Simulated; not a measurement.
The system is EuGe3Rh.

```
Eu Rh Ge
1.0
    -2.20492    2.20492    5.03500
     2.20492   -2.20492    5.03500
     2.20492    2.20492   -5.03500
Eu Rh Ge
1 1 3
Direct
  0.00196 0.00196 0.00000
  0.34877 0.34877 0.00000
  0.58654 0.58654 0.00000
  0.74427 0.24427 0.50000
  0.24427 0.74427 0.50000
```

The cell is a database's computed one.

| Item | Value |
| --- | --- |
| Program | unnamed code |
| Task | single point |
| Functional | PBE |
| Potentials or basis | built-in PAW |
| Cutoff | 420 eV (not typed: the program's choice for these potentials) |
| k mesh | 9 × 9 × 9 |
| Occupations | fermi-dirac, width 0.05 eV |
| Spin | collinear spin, ferromagnetic start |
| Starting moments | [7.0, 0.6, 0.0, 0.0, 0.0] μB |

On this cell: pressure 1.8 GPa; largest force 0.058 eV/Å; net moment 6.72 μB per cell; site moments Eu +6.68; Rh -0.03; Ge -0.01 μB; band gap on the k mesh none (metal or under the smearing width).

The same run follows on a disturbed copy (atoms moved at random, drawn with an rms of 0.05 Å):

```
Eu Rh Ge
1.0
    -2.20492    2.20492    5.03500
     2.20492   -2.20492    5.03500
     2.20492    2.20492   -5.03500
Eu Rh Ge
1 1 3
Direct
  0.00614 0.01571 0.01954
  0.35084 0.35000 0.00997
  0.59325 0.60094 0.00964
  0.74703 0.24479 0.50420
  0.24242 0.75271 0.49736
```

Question: What changes?

Answer: The energy (extrapolated to zero smearing) moves by +11.0 meV/atom; pressure 2.1 GPa; largest force 0.968 eV/Å; net moment 6.74 μB per cell; site moments Eu +6.68; Rh -0.03; Ge -0.01 μB; band gap on the k mesh none (metal or under the smearing width).

Forces in eV/Å, atoms in the order of the input:
```
Eu  -0.123 -0.041  0.088
Rh   0.033 -0.098  0.962
Ge  -0.044 -0.011 -0.703
Ge   0.093  0.029 -0.027
Ge   0.041  0.122 -0.320
```

Stress tensor (GPa, compression positive):
```
 3.27  0.01  0.06
 0.01  2.49 -0.12
 0.06 -0.12  0.51
```

Caveats: spin-orbit coupling is left out, which moves the levels of the heavy elements; without U or exact exchange the f levels are misplaced, which can close gaps and shift moments and volumes.

Run times: of two timed runs behind this (PBE single point; inputs of 5 atoms), the shorter took 68 s of wall time and the longer 5.7 min, on 2 threads of Intel Xeon at 2.7 GHz. Launch command: `dft run input.yaml --threads 2 --pin off --max-ram 5120MiB --backend cpu --events-out ev --progress --plain --runs-dir out`. The hosts were shared, and the program was a development build.
